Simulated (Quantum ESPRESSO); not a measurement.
## LaC2: equation of state with PBEsol

Crystal: LaC2.

```
CELL_PARAMETERS angstrom
-1.96700 1.96700 3.28600
1.96700 -1.96700 3.28600
1.96700 1.96700 -3.28600
ATOMIC_POSITIONS crystal
La 0.00000 0.00000 0.00000
C 0.59700 0.59700 0.00000
C 0.40300 0.40300 0.00000
```

* Program: Quantum ESPRESSO 7.5
* Task: equation of state
* Functional: PBEsol
* Potentials or basis: GBRV 1.5 PBEsol
* Cutoff: 612 eV
* Density cutoff: 4898 eV
* k mesh: 10 × 10 × 10
* Occupations: fermi-dirac, width 0.05 eV
* Spin: no spin polarisation
* Mixing beta: 0.5
* Most SCF iterations: 120
* SCF threshold: 6e-10 Ry

* Equilibrium volume: 16.85 Å³/atom
* Bulk modulus at fixed shape and positions: 127 GPa
* Pressure derivative of the bulk modulus: 4.1

Energy against volume, from the lowest point:
```
volume (Å³/atom)  energy (meV/atom)
          15.935              21.46
          16.274               8.07
          16.613               1.12
          16.952               0.00
          17.291               4.13
          17.630              13.00
          17.969              26.16
```

All runs of the series together: 4.4 min on 2 threads of Arm Neoverse V2, on a shared host.

Caveat: the cell was scaled at fixed shape and fractional positions, which overstates the stiffness of a crystal with free parameters, most of all of layers and chains. The run has no spin-orbit coupling, so splittings on La are missing.
